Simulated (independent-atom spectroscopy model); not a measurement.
# Ion backscattering of CdCu₂SnSe₄

Material: CdCu₂SnSe₄, density 5.768 g/cm³ (from a cell in the Crystallography Open Database). Calculated for a thin film: kinematic factor at the mean atomic weight, Rutherford cross section in the laboratory frame with L'Ecuyer screening, area = atoms × cross section. Energy loss, isotope splitting and nuclear resonances are left out, resolution is ideal, and atoms about as light as the ion give no peak.

Conditions: 1.5 MeV ⁴He ions, scattering angle 160°.

| energy (keV) | assignment | relative intensity | kinematic factor | cross section (b/sr) |
| --- | --- | --- | --- | --- |
| 1174 | Cu | 36.3 | 0.7830 | 2.03 |
| 1232 | Se | 100.0 | 0.8214 | 2.80 |
| 1306 | Cd | 49.7 | 0.8709 | 5.56 |
| 1316 | Sn | 53.9 | 0.8773 | 6.03 |

Question: How do the shares of the listed intensity compare with the atomic fractions?

Answer: Se: 41.7 % of the intensity, 50.0 % of the atoms; Sn: 22.5 % of the intensity, 12.5 % of the atoms; Cd: 20.7 % of the intensity, 12.5 % of the atoms; Cu: 15.1 % of the intensity, 25.0 % of the atoms. The Rutherford cross section grows roughly as Z².
